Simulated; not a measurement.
A 3-atom cell of HfSeS (P3m1) from a materials database, relaxed with r2SCAN+rVV10. The symmetry is P3m1 (No. 156, trigonal); conventional cell a = 3.690 Å, c = 6.049 Å, 23.78 Å³ an atom. Hf has 3 S at 2.54 Å and 3 Se at 2.67 Å; Se has 3 Hf at 2.67 Å; S has 3 Hf at 2.54 Å.

```cif
data_structure
_symmetry_space_group_name_H-M 'P 1'
_symmetry_Int_Tables_number 1
_cell_length_a 3.6902
_cell_length_b 3.6902
_cell_length_c 6.0486
_cell_angle_alpha 90.000
_cell_angle_beta 90.000
_cell_angle_gamma 120.000
_cell_volume 71.33
loop_
_atom_site_label
_atom_site_type_symbol
_atom_site_fract_x
_atom_site_fract_y
_atom_site_fract_z
_atom_site_occupancy
Hf1 Hf 0.66667 0.33333 0.98787 1
Se1 Se 0.00000 0.00000 0.25352 1
S1 S 0.33333 0.66667 0.75861 1
```

4 runs of a plane-wave code on this cell differ in the functional (and in the settings that go with it). Levels are in eV from each run's valence top; v1 is the last filled band, c1 the first empty one.

Run A, mean stress +2.1 GPa (compression positive):
```tsv
point	v5	v3	v1	c1	c2	c3
Γ	-2.95	-0.14	0.00	1.61	1.61	2.13
M	-3.16	-2.73	-1.33	0.85	3.52	3.57
K	-3.94	-2.56	-1.93	2.23	3.04	3.48
```

Run B, mean stress +1.0 GPa (compression positive):
```tsv
point	v5	v3	v1	c1	c2	c3
Γ	-3.07	-0.13	0.00	1.93	1.93	2.52
M	-3.24	-2.83	-1.37	1.18	3.90	4.00
K	-4.05	-2.62	-1.99	2.60	3.40	3.86
```

Run C, mean stress +1.3 GPa (compression positive):
```tsv
point	v5	v3	v1	c1	c2	c3
Γ	-3.30	-0.17	0.00	2.45	2.45	3.05
M	-3.56	-3.06	-1.49	1.57	4.59	4.62
K	-4.40	-2.86	-2.21	3.12	3.98	4.50
```

Run D, mean stress -3.8 GPa (compression positive):
```tsv
point	v5	v3	v1	c1	c2	c3
Γ	-2.97	-0.15	0.00	1.47	1.47	1.98
M	-3.17	-2.74	-1.34	0.72	3.35	3.40
K	-3.98	-2.58	-1.94	2.07	2.91	3.34
```

**Question.** Match the runs to LDA, PBE, r2SCAN, HSE06.

**Answer.** A is PBE, B is r2SCAN, C is HSE06, D is LDA. In order of the gap: LDA 0.57, PBE 0.70, r2SCAN 1.03, HSE06 1.43 eV.

The values are computed, spin-unpolarised, and not measurements.

Spin-orbit coupling is left out, which matters wherever the heavy atoms make up the band edges.

The stress of a hybrid is loosely converged in these runs.

The meshes of the hybrids are coarse, so their gaps aren't converged to the digits shown.

Run times: 6 timed runs behind this (inputs of 3 atoms) needed 15 s to 5.1 min of wall time each (median 71 s), on 2 threads of Arm Neoverse N1. Of these: LDA single point, 15 s; PBE band structure, 22 s; r2SCAN single point, 36 s; r2SCAN+rVV10 relaxation, 3.7 min; HSE06 single point, 5.1 min. Launch command: `dft run input.yaml --threads 2 --pin off --max-ram 2211MiB --backend cpu --events-out ev --progress --plain --runs-dir out`. The times give a sense of scale, and aren't a controlled comparison. The hosts were shared, so the times are rough. The program was a development build.
